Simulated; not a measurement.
The cell is COD entry 1523124, as deposited and not checked against the literature; nothing was relaxed. The listed cell was then made from it by scaling, straining or moving an atom.

An input for TiRh: DFT, PBE, PAW with the program's default frozen-core files, scalar-relativistic.

```yaml
crystal:
  lattice:
    - [2.9578161182, 0.0, 0.0]
    - [0.0, 2.9578161182, 0.0]
    - [0.0, 0.0, 3.3161593025]
  atoms:
    - { symbol: Ti, position: [0.5, 0.5, 0.5] }
    - { symbol: Rh, position: [0.0, 0.0, 0.0] }
kpoints:
  mp_grid: { grid: [11, 11, 10] }
scf:
  occupations: { method: fermi_dirac, width: 0.05 }
hamiltonian:
  xc: pbe
  pseudopotentials: { kind: paw }
output:
  forces: true
  stress: true
  eigenvalues: true
  efg: { contact_densities: true }
```

Set-up and iterations as logged by the program (the results part is left out, to be predicted):

```
Engine: dft
Pseudopotentials: kind: paw
Pseudopotential: Ti, paw, valence charge 12, recommended cutoff 420 eV (normal)
Pseudopotential: Rh, paw, valence charge 17, recommended cutoff 420 eV (normal)
Functional definition: PBE
  parameter kappa = 0.804
  parameter beta = 0.06672455060314922
  exchange = pbe_x(kappa = kappa, mu = beta*pi^2/3)
  correlation = pbe_c(beta = beta)
Crystal: 2 atoms, lattice volume = 29.012 Å³
Basis set: ecut = 420 eV, 559 PW (Γ), exchange–correlation on 40×40×48 points (8 copies of the dense FFT grid, shifted against one another)
Bands: 19, of which v1, the nominal top of the filled ones, is band 15 counted from 1 (14 counted from 0)
Symmetry: 16 space group operations
Space group: P4/mmm (ITA 123), of the structure as read, at distance tolerance 3.1e-5 Å
k-points: 126 of 1210
Non-local potential: Ti, projectors of the file, l = 0: 3, l = 1: 2, l = 2: 3, l = 3: 1
Non-local potential: Rh, projectors of the file, l = 0: 3, l = 1: 2, l = 2: 2, l = 3: 1
PAW form: soft (Blöchl's): semilocal exchange-correlation on the pseudo side does not see the compensation charge
PAW one-centre angular grid: Ti, 590 points (default); XC on 64 Gauss nodes
PAW one-centre angular grid: Rh, 590 points (default); XC on 64 Gauss nodes
Initial density: superposition of atomic densities (neutral atoms: chi_scale 0, normalization atom), corrected by the library's trained network
Initial wavefunctions: pseudopotential atomic-orbital guess
Functional: x = pbe(κ = 0.804, μ = 0.2195149727645171), c = pbe(β = 0.06672455060314922)
SCF iter   1: F=—  HF=-8904.026283 eV  |F-HF|=—  |Δ(HF+E_count)|=         —  Δρ=4.61e-3  dr2=1.59e-3  ethr=1.77e-3  ⟨swp⟩=4.2  Hψ=9414  notcnv=0
SCF iter   2: F=—  HF=-8904.026731 eV  |F-HF|=—  |Δ(HF+E_count)|=   4.48e-4  Δρ=2.15e-3  dr2=3.97e-4  ethr=5.47e-6  ⟨swp⟩=2.1  Hψ=4278  notcnv=0
SCF iter   3: F=—  HF=-8904.026700 eV  |F-HF|=—  |Δ(HF+E_count)|=   3.12e-5  Δρ=2.51e-4  dr2=7.61e-6  ethr=1.37e-6  ⟨swp⟩=2.7  Hψ=4199  notcnv=0
SCF iter   4: F=—  HF=-8904.026706 eV  |F-HF|=—  |Δ(HF+E_count)|=   5.73e-6  Δρ=1.01e-4  dr2=2.10e-6  ethr=2.62e-8  ⟨swp⟩=2.0  Hψ=3924  notcnv=0
iter 5 did not close the SCF: its close was put off for the readings that it lacked (scf_convergence_deferred on its scf_iter line)
SCF iter   5: F=-8904.026705 eV  HF=-8904.026705 eV  |F-HF|=3.39e-8  |Δ(HF+E_count)|=   4.19e-7  Δρ=1.31e-5  dr2=4.54e-8  ethr=7.25e-9  ⟨swp⟩=2.8  Hψ=4421  notcnv=0
SCF iter   6: F=-8904.026705 eV  HF=-8904.026705 eV  |F-HF|=6.82e-10  |Δ(HF+E_count)|=   7.19e-9  Δρ=2.29e-6  dr2=1.11e-9  ethr=1.57e-10  ⟨swp⟩=2.0  Hψ=7477  notcnv=0
```

Spin polarisation is left out, and whether a magnetic state lies lower isn't shown here.

Task: What pressure will this run report?

Result: 6.81 GPa (positive in compression).

Cost: the run behind this (2 atoms in its input) took 4 s of wall time on one thread (processor not recorded). The program was a development build.
